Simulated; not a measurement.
## CsPbBr3: a run for the field gradients

```yaml
crystal:
  lattice:
    - [9.84551805, 0.0, 0.0]
    - [0.0, 4.60907397, 0.0]
    - [0.0, 0.0, 16.95083421]
  atoms:
    - { symbol: Cs, position: [0.91235285, 0.25, 0.67164977] }
    - { symbol: Cs, position: [0.41235285, 0.25, 0.82835023] }
    - { symbol: Cs, position: [0.58764715, 0.75, 0.17164977] }
    - { symbol: Cs, position: [0.08764715, 0.75, 0.32835023] }
    - { symbol: Pb, position: [0.83651297, 0.75, 0.9379563] }
    - { symbol: Pb, position: [0.16348703, 0.25, 0.0620437] }
    - { symbol: Pb, position: [0.66348703, 0.25, 0.4379563] }
    - { symbol: Pb, position: [0.33651297, 0.75, 0.5620437] }
    - { symbol: Br, position: [0.52819821, 0.25, 0.6127967] }
    - { symbol: Br, position: [0.19862158, 0.75, 0.71107615] }
    - { symbol: Br, position: [0.66419133, 0.25, 0.00057309] }
    - { symbol: Br, position: [0.16419133, 0.25, 0.49942691] }
    - { symbol: Br, position: [0.83580867, 0.75, 0.50057309] }
    - { symbol: Br, position: [0.97180179, 0.75, 0.1127967] }
    - { symbol: Br, position: [0.30137842, 0.25, 0.21107615] }
    - { symbol: Br, position: [0.69862158, 0.75, 0.78892385] }
    - { symbol: Br, position: [0.02819821, 0.25, 0.8872033] }
    - { symbol: Br, position: [0.47180179, 0.75, 0.3872033] }
    - { symbol: Br, position: [0.33580867, 0.75, 0.99942691] }
    - { symbol: Br, position: [0.80137842, 0.25, 0.28892385] }
kpoints:
  mp_grid: { grid: [3, 6, 2] }
scf:
  occupations: { method: fermi_dirac, width: 0.02 }
  mixing_beta: 0.3
  max_iter: 100
hamiltonian:
  xc: pbe
  pseudopotentials: { kind: paw }
output:
  forces: true
  stress: true
  populations: true
  efg:
    quadrupole_moments_barn: { Cs: -0.00343, Br: 0.2579 }
    contact_densities: true
```

```sh
dft run input.yaml --threads 2 --pin off --max-ram 5120MiB --backend cpu --events-out ev --progress --plain --runs-dir out
```

(1) Does this calculation finish, and if not, why?

Results:

(1) The program refused the input. The input holds a keyword of another program. The program says:

```
Error: YAML parse error: error: line 31 column 3: unknown field `mixing_beta`, expected one of max_iter, algorithm, n_extra_bands, self_checks, convergence, lower_state_search, omitted_lower_state_checks, lower_solution_reach, mixing, occupations, eigensolver, initial_density, exx
  --> <input>:31:3
   |
29 | scf:
30 |   occupations: { method: fermi_dirac, width: 0.02 }
31 |   mixing_beta: 0.3
   |   ^ unknown field `mixing_beta`, expected one of max_iter, algorithm, n_extra_bands, self_checks, convergence, lower_state_search, omitted_lower_state_checks, lower_solution_reach, mixing, occupations, eigensolver, initial_density, exx
32 |   max_iter: 100
33 | hamiltonian:
   |
```

Against a sound input the change was `scf.mixing_beta`: not typed → 0.3; `scf.max_iter`: not typed → 100.

With the sound settings the run converges and gives V_zz (10²¹ V/m²) Cs 3.49 (η 0.86), Pb -10.68 (η 0.87), Br9 2.99 (η 0.86), Br10 15.32 (η 0.35), Br11 -12.63 (η 0.57); a site carries the number of its first atom in the input. Spin–orbit coupling is left out, which by the program's warning shifts gradients at and beside heavy atoms such as Pb by some per cent, and by up to a factor of two.
